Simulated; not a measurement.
# MoS2 with phosphorus replacing S: Gradients around a point defect

Defect: phosphorus replacing S, cell charge -1, 36 atoms; a supercell of MoS2 (space group P6_3/mmc) built from an entry of the Crystallography Open Database (COD), with the ions relaxed around the defect (PBE).

```yaml
crystal:
  lattice:
    - [9.50700, 0.00000, 0.00000]
    - [-3.16900, 5.48887, 0.00000]
    - [0.00000, 0.00000, 12.32400]
  atoms:
    - { symbol: Mo, position: [0.11112, 0.33335, 0.25060] }
    - { symbol: Mo, position: [0.11119, 0.83338, 0.25043] }
    - { symbol: Mo, position: [0.44434, 0.33324, 0.25037] }
    - { symbol: Mo, position: [0.44432, 0.83325, 0.25038] }
    - { symbol: Mo, position: [0.77779, 0.33317, 0.25030] }
    - { symbol: Mo, position: [0.77786, 0.83356, 0.25027] }
    - { symbol: Mo, position: [0.22176, 0.16699, 0.75025] }
    - { symbol: Mo, position: [0.22174, 0.66567, 0.75035] }
    - { symbol: Mo, position: [0.55578, 0.16685, 0.75015] }
    - { symbol: Mo, position: [0.55627, 0.66715, 0.74971] }
    - { symbol: Mo, position: [0.88957, 0.16723, 0.74998] }
    - { symbol: Mo, position: [0.88834, 0.66622, 0.74930] }
    - { symbol: P, position: [0.11138, 0.33372, 0.61810] }
    - { symbol: S, position: [0.11110, 0.83322, 0.62307] }
    - { symbol: S, position: [0.44354, 0.33309, 0.62330] }
    - { symbol: S, position: [0.44344, 0.83210, 0.62349] }
    - { symbol: S, position: [0.77833, 0.33269, 0.62292] }
    - { symbol: S, position: [0.77905, 0.83537, 0.62287] }
    - { symbol: S, position: [0.22211, 0.16665, 0.12359] }
    - { symbol: S, position: [0.22211, 0.66652, 0.12358] }
    - { symbol: S, position: [0.55549, 0.16661, 0.12348] }
    - { symbol: S, position: [0.55551, 0.66664, 0.12352] }
    - { symbol: S, position: [0.88910, 0.16685, 0.12349] }
    - { symbol: S, position: [0.88898, 0.66670, 0.12357] }
    - { symbol: S, position: [0.11095, 0.33317, 0.87635] }
    - { symbol: S, position: [0.10893, 0.83176, 0.87650] }
    - { symbol: S, position: [0.44526, 0.33458, 0.87638] }
    - { symbol: S, position: [0.44541, 0.83336, 0.87637] }
    - { symbol: S, position: [0.77793, 0.33469, 0.87639] }
    - { symbol: S, position: [0.77798, 0.83226, 0.87633] }
    - { symbol: S, position: [0.22214, 0.16688, 0.37766] }
    - { symbol: S, position: [0.22213, 0.66632, 0.37766] }
    - { symbol: S, position: [0.55548, 0.16654, 0.37724] }
    - { symbol: S, position: [0.55565, 0.66681, 0.37721] }
    - { symbol: S, position: [0.88911, 0.16682, 0.37760] }
    - { symbol: S, position: [0.88877, 0.66660, 0.37722] }
```

Atoms are numbered from 1 in the order listed; like atoms form one site, named after its first atom.

The defect sits at fractional position (0.1114, 0.3337, 0.6181).

Method: Kohn–Sham DFT, PBE, plane waves and PAW, scalar-relativistic, 420 eV cutoff, Γ-centred 3×4×2 k-points, Fermi–Dirac smearing 0.01 eV, cell charge -1.

Conventions: |V_zz| ≥ |V_yy| ≥ |V_xx|, η = (V_xx − V_yy)/V_zz, C_Q = eQV_zz/h.

Moments used: Q(95Mo) = -22.00 mb; Q(33S) = -69.40 mb. A dash for C_Q marks nuclei without such a moment.

The last gradient column comes from a run on the pure host: its own cell of 6 atoms at the same lattice, PBE, 12×12×3 k-points, ions relaxed with PBE. Small differences can come from the two k-meshes.

Q: List the sites by distance from the defect with their parameters.

A: The run is not spin-polarised.

```csv
site,atoms alike,distance (Å),to the next image (Å),V_zz (10²¹ V/m²),η,C_Q (MHz),V_zz (η) in the pure host
P,1,0.00,6.34,-6.01,0.01,–,S -5.30 (0.00)
Mo8,1,2.44,5.11,-8.58,0.03,4.56,-7.62 (0.00)
Mo11,1,2.44,6.79,-8.38,0.08,4.46,-7.62 (0.00)
Mo7,1,2.45,5.11,-8.56,0.03,4.55,-7.62 (0.00)
S16,1,3.16,5.49,-5.19,0.15,8.71,-5.30 (0.00)
S18,1,3.16,5.49,-5.21,0.14,8.74,-5.30 (0.00)
S15,1,3.16,5.49,-5.19,0.14,8.70,-5.30 (0.00)
S17,1,3.16,5.49,-5.20,0.14,8.72,-5.30 (0.00)
S14,1,3.17,3.17,-5.29,0.16,8.87,-5.30 (0.00)
Mo6,1,5.53,7.12,-7.70,0.01,4.10,-7.62 (0.00)
S21,1,7.78,7.78,-5.33,0.00,8.95,-5.30 (0.00)
```

The nearest sites are listed, then the nearest (where missing) and the farthest of each element: 11 of 34 sites, with |V_zz| up to 7.88 on the others.

Against the pure host, among the host's own atoms, the gradient tensor moves most on Mo8 at 2.44 Å, by 3.40 along its most changed direction (V_zz from -7.62 to -8.58); on S21, the farthest listed (7.78 Å), it moves by 0.04.

The impurity has 3 Mo at 2.44–2.45 Å.

The defect repeats with the cell of 36 atoms, so it feels its images. S14 and S21 lie about as near to a second image as to the first, so V_zz and η there (zeros too) aren't those beside a lone defect. The shape of the repeated cell lowers the symmetry of the defect's site from 3m to 1, so η and the spread among like neighbours partly reflect the cell. A uniform background compensates the cell's charge. Without spin–orbit coupling (the program notes it for Mo) the gradients can shift by some per cent, and by up to a factor of two as the program warns.

Time and hardware: of two timed runs behind this (inputs of 6 to 36 atoms), the shorter took 98 s of wall time and the longer 4.1 min, on 1 to 4 threads of Arm Neoverse N1 or Arm Neoverse V1. Launch command of the longer: `dft run input.yaml --threads 4 --pin off --max-ram 8192MiB --backend cpu --events-out ev --progress --plain --runs-dir out`. The machines were shared, and the program was a development build.
